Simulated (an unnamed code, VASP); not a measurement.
This is a calculation of CuAu for the unnamed code.

File input.yaml:

```yaml
crystal:
  lattice:
    - [2.8293642325, 0.0, 0.0]
    - [0.0, 2.8293642325, 0.0]
    - [0.0, 0.0, 3.7094046847]
  atoms:
    - { symbol: Au, position: [0.0, 0.0, 0.0] }
    - { symbol: Cu, position: [0.5, 0.5, 0.5] }
hamiltonian:
  xc: lda
  pseudopotentials: { kind: paw }
kpoints:
  mp_grid: { grid: [9, 9, 7] }
scf:
  occupations: { method: fermi_dirac, width: 0.05 }
output:
  forces: true
  stress: true
  eigenvalues: true
```

Potentials or basis: unnamed-code PAW.

Run with:

```console
$ dft run input.yaml --threads 2 --pin off --max-ram 5632MiB --backend cpu --events-out ev --progress --plain --runs-dir out
```

Task: Translate it to VASP 6.6.1. Potentials there: VASP PAW LDA potentials, release 64 (Au, Cu).

Result: As run (the cutoff follows the program's own potentials):

File INCAR:

```
PREC     = Accurate       # precision mode
ENCUT    = 520            # plane-wave cutoff, eV
EDIFF    = 1E-7           # SCF threshold, eV
ISMEAR   = -1             # smearing method
SIGMA    = 0.05           # smearing width, eV
LREAL    = False          # projectors in reciprocal space
LASPH    = True           # aspherical terms in the spheres
NELM     = 60             # most SCF steps
ALGO     = Normal         # electronic algorithm
ISIF     = 2              # what is computed and relaxed
LWAVE    = False          # write WAVECAR
LCHARG   = False          # write CHGCAR
NBANDS   = 18             # bands
```

File KPOINTS:

```
Automatic mesh
0
Gamma
  9 9 7
```

The input POSCAR:

```
CuAu
1.0
    2.8293642325      0.0000000000      0.0000000000
    0.0000000000      2.8293642325      0.0000000000
    0.0000000000      0.0000000000      3.7094046847
Au Cu
1 1
Direct
    0.0000000000      0.0000000000      0.0000000000
    0.5000000000      0.5000000000      0.5000000000
```

Potentials or basis: VASP PAW LDA potentials, release 64 (Au, Cu).

Launch:

```sh
$ cat potpaw_LDA.64/Au/POTCAR potpaw_LDA.64/Cu/POTCAR > POTCAR
$ mpirun -np 1 vasp_std > vasp.out
```

Both were run:

|  | VASP | unnamed code | unnamed code less VASP |
| --- | --- | --- | --- |
| gap on the k mesh at the Fermi level (eV) | none | none | - |
| pressure (GPa) | -11.3 | -11.8 | -0.55 |

A gap of «none» marks a metal or a gap that the smearing closes. The two sets of potentials don't hold the same shells in valence.

Caveats: the PAW data sets come from PBE, with cores solved anew for the run's functional, which leaves a small shift of forces and pressure (unnamed code). Spin-orbit coupling is left out, which matters for the levels of Au.

How long it took:

- unnamed code: 1.1 s of wall time on 2 threads of an Arm Neoverse V2, started by `dft run input.yaml --threads 2 --pin off --max-ram 5632MiB --backend cpu --events-out ev --progress --plain --runs-dir out`.

Each time is that of a single run on a shared host, so it is rough. A time includes anything else that the run computed. The unnamed code was a development build. These times show the scale of the cost.
